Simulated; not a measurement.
## ScAs: a scan of SCF settings

System: ScAs, an experimental structure (space group Fm-3m); the cell holds 2 atoms. Source: COD entry 9008711; it may be a high-temperature, high-pressure or metastable form.

```
CELL_PARAMETERS angstrom
0.00000 2.74350 2.74350
2.74350 0.00000 2.74350
2.74350 2.74350 0.00000
ATOMIC_POSITIONS crystal
Sc 0.00000 0.00000 0.00000
As 0.50000 0.50000 0.50000
```

Atoms are numbered from 1 in the order listed.

These are results of DFT, r2SCAN, PAW, plane waves, scalar-relativistic, not measurements.

* Plane-wave cutoff: 500 eV
* k-point mesh: 7×7×7 (Γ-centred)
* Occupations: Gaussian smearing, 0.05 eV
* Spin: off

The starting density is a sum of atomic densities corrected by a trained network, so it is already close to self-consistency.

The run was started with:
```sh
dft run input.yaml --threads 2 --pin off --max-ram 5120MiB --backend cpu --events-out ev --progress --plain --runs-dir out
```

Machine: 2 threads of Arm Neoverse V1 (shared host).

One run per row. The search for lower states is off throughout, and rows that name a mixer don't switch to direct minimisation unless they say so. “A, then B” is a new run with the settings A changed by B. Counts include iterations that the program adds to test a close or to solve more bands, and some failed runs stop two short of their limit.

```tsv
settings	iteration limit	outcome	wall time (s)	result against the default run
default SCF settings	default	converged in 8 iterations	2.3	reference
MSR1 mixing, preconditioner Kerker	30	converged in 8 iterations	1.9	the same free energy
2 bands beyond the filled ones	30	converged in 7 iterations	1.6	the same free energy
one k-point (Gamma), no switch to direct minimisation	30	converged in 21 iterations	1.8	free energy shifted by +8733 meV/atom, pressure 61.2 GPa against -0.6
linear mixing, β 0.7, no preconditioner	30	not converged after 30 iterations	7.7	diverges
linear mixing, β 0.7, no preconditioner, then mixing history raised to 8	30	converged in 7 iterations	1.7	the same free energy
linear mixing, β 0.7, no preconditioner, then a switch to direct minimisation allowed after 20 iterations, with a limit of 100	100	converged in 27 iterations	11	the same free energy
linear mixing, β 0.7, no preconditioner, then Kerker preconditioner added	30	converged in 12 iterations	2.2	the same free energy
linear mixing, β 0.7, no preconditioner, then β lowered to 0.175	30	converged in 30 iterations	3.8	the same free energy
Anderson, β 0.8, history 8, no preconditioner	30	converged in 7 iterations	1.7	the same free energy
linear mixing, β 0.1, no preconditioner	30	not converged after 30 iterations	3.3	slow
linear mixing, β 0.1, no preconditioner, then β raised to 0.5	30	converged in 19 iterations	2.9	the same free energy
linear mixing, β 0.1, no preconditioner, then iteration limit raised to 200	200	converged in 53 iterations	5.8	the same free energy
linear mixing, β 0.1, no preconditioner, then Kerker preconditioner added	30	not converged after 30 iterations	4	slow
linear mixing, β 0.2, Kerker	30	not converged after 30 iterations	4.7	slow
linear mixing, β 0.2, Kerker, then preconditioner removed	30	converged in 26 iterations	4.2	the same free energy
linear mixing, β 0.2, Kerker, then mixing history raised to 8	30	converged in 11 iterations	2.2	the same free energy
linear mixing, β 0.2, Kerker, then β raised to 0.5	30	converged in 18 iterations	2.8	the same free energy
linear mixing, β 0.2, Kerker, then iteration limit raised to 200	200	converged in 45 iterations	6	the same free energy
0 bands beyond the filled ones	30	input refused	0.15	inconsistent input (scf.n_extra_bands, scf.occupations.method): n_bands = 13 leaves no empty band above the 13 bands per channel that the deck's 26 electrons occupy, [...]
Broyden, β 0.5, history 4, no preconditioner	30	converged in 7 iterations	2.7	the same free energy
```

With the default settings (MSR1 mixing, preconditioner none) the run converges, with no gap on the k-mesh. At the default threshold and band count the same state takes 7 iterations at best (“linear mixing, β 0.7, no preconditioner, then mixing history raised to 8”) and 53 at worst (“linear mixing, β 0.1, no preconditioner, then iteration limit raised to 200”). 5 of 21 runs gave no result.
